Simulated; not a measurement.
# Defects and dopants in ZnS

Calculated with a plane-wave PAW code (scalar-relativistic, PAW set soft_2), not measured. The host crystal, relaxed (Kohn–Sham gap 2.02 eV):

```
CELL_PARAMETERS angstrom
0.00000 2.72118 2.72118
2.72118 0.00000 2.72118
2.72118 2.72118 0.00000
ATOMIC_POSITIONS crystal
Zn 0.00000 0.00000 0.00000
S 0.25000 0.25000 0.25000
```

Atoms are relaxed in small periodic supercells at the host's cell. Formation energies are those of the neutral defect, with atoms from and to the elements' standard states and no corrections; they are left out where an element with a U changes, an open 4f shell is known to end too high at times, atoms moved far or the cell holds a carrier in a band. Distances are those to the atoms of the nearest element, out to 1.25 times the shortest (mean and range); atoms of other elements can lie among them. They are left out where the atom moved off its site or the cell is too small to hold the shell. Moments under 0.05 μB aren't shown.

| defect | method | host atoms | formation energy (eV) | moment on the added atom (μB) | nearest element, host → defect (Å) | notes |
| --- | --- | --- | --- | --- | --- | --- |
| Sr on a Zn site | PBE | 54 | -0.89 | – | 4 S: 2.36 → 2.72 | – |
| Y on a Zn site | PBE | 32 | – | 0.16 | 4 S: 2.36 → 2.59 | d |
| Cd on a Zn site | PBE | 32 | 0.50 | – | 4 S: 2.36 → 2.52 | – |
| In on a Zn site | PBE | 32 | – | 0.18 | 4 S: 2.36 → 2.62 | d |
| Te on an S site | PBE | 32 | 1.22 | – | 4 Zn: 2.36 → 2.57 | – |
| La on a Zn site | PBE | 32 | – | 0.16 | 4 S: 2.36 → 2.72 | c d |
| Gd on a Zn site | PBE | 32 | – | ? | ? | a b d |
| Hg on a Zn site | PBE | 32 | 1.54 | – | 4 S: 2.36 → 2.53 | – |
| Bi on a Zn site | PBE | 32 | – | 0.17 | 4 S: 2.36 → 2.74 | d |

Notes: a, open f or d shells may hold a state above the lowest; b, part of an electron has entered Gd's empty 4f levels, which lie too low without a U; c, state may not be the lowest; d, the neutral cell holds a carrier in a band of the host.

What does the calculation give for the withheld row?

moment on the added atom (μB): 6.48; nearest element, host → defect (Å): 4 S: 2.36 → 2.64.

Among the PBE rows of 32 host atoms the formation energy rises in the order Cd on a Zn site (0.50), Te on an S site (1.22), Hg on a Zn site (1.54).

Caveats: atoms kept the symmetry of the start, so a distorted state could lie lower; small cells.

Timing: 31 of the runs behind this took 0.63 to 94 s of wall time each (median 7 s), on 8 threads of Arm Neoverse V1 or Arm Neoverse V2. Among them: PBE cell relaxation (5 runs, 2 atoms), 1.2 to 1.8 s each; PBE single point (5 runs, 32 to 54 atoms), 3.9 to 22 s each; PBE phonon run (2 runs), 5 to 6.2 s each; PBE relaxation (14 runs, 32 to 54 atoms), 18 to 94 s each. Launch command: `dft run input.yaml --threads 8 --pin off --max-ram 16384MiB --backend cpu --events-out ev --progress --plain --runs-dir out`. The times give a sense of scale, and aren't a controlled comparison. The machines were shared with other jobs. The program was a development build.
